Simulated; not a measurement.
# MgO: a prediction, then the measurements

Method: DFT r2SCAN, scalar-relativistic, plane waves, PAW.

Settings: cutoff 500 eV, Γ-centred mesh 10×10×10 on the computed 2-atom cell, Gaussian smearing of 0.02 eV; no spin polarisation.

Relaxed structure, symmetry kept:

```
CELL_PARAMETERS angstrom
0.00000 2.10217 2.10217
2.10217 0.00000 2.10217
2.10217 2.10217 0.00000
ATOMIC_POSITIONS crystal
Mg 0.00000 0.00000 0.00000
O 0.50000 0.50000 0.50000
```

| Item | Value |
| --- | --- |
| Space group | Fm-3m (No. 225) |
| Volume per atom | 62.7 bohr³ |
| Formation energy from the elements' standard states (uncorrected) | -2.974 eV/atom |
| Generalised Kohn–Sham band gap | 5.68 eV, direct at Γ |
| Löwdin character of the top 1 eV of the valence band | O 2p 98 % |
| Löwdin character of the lowest 1 eV of the conduction band | Mg 3s 56 %, O 2s 34 %, O 2p 7 % |
| Electron masses at the edge by Cartesian direction of the standard setting (m_e; degenerate bands sorted by energy; no spin-orbit coupling) | x: 0.36; y: 0.36; z: 0.36 |
| Hole masses at the edge by Cartesian direction of the standard setting (m_e; degenerate bands sorted by energy; no spin-orbit coupling) | x: 2.1, 2.1, 0.42; y: 2.1, 2.1, 0.42; z: 2.1, 2.1, 0.42 |
| Bulk modulus | 167 GPa |
| Its pressure derivative | 4.1 |
| Bader charges (e) | Mg (1 in the cell) 1.74, O (1 in the cell) -1.74 |

**Experimental background.**

From “Study on Pyrolysis Characteristics of Phosphate Tailings under H2O Atmosphere”, 2024, pmc:11084758, for a powder of MgO: lattice constant a 4.21322 ± 0.00005 Å.

From “Electronic structure of alkaline earth and post-transition metal oxides”, 2009, arxiv:0908.1581, for a bulk crystal of MgO: band gap 7.83 eV.

A measured lattice constant a of MgO is 4.21322 Å (powder; the paper above); the calculated 4.204 Å misses it by -0.2 %. 4 values of this kind are on record (4.2118 to 4.21322 Å); this one was drawn at random among those near their median, those with a stated uncertainty first. The calculation is for 0 K without zero-point motion. Against the measured band gap of MgO, 7.83 eV (quoted in the paper above), the calculated 5.68 eV is off by -2.15 eV. Kohn–Sham gaps of semilocal functionals fall short of measured ones as a rule.

Timing: 9 of the runs behind this (inputs of 2 atoms) took 2.1 to 13 s of wall time each (median 2.3 s), on one thread of Arm Neoverse V1 (where recorded). Of these: r2SCAN single point (5 runs), 2.1 to 13 s each; r2SCAN cell relaxation, 8.3 s. The times give a sense of scale, and aren't a controlled comparison. Some hosts were shared with other jobs. The program was a development build.
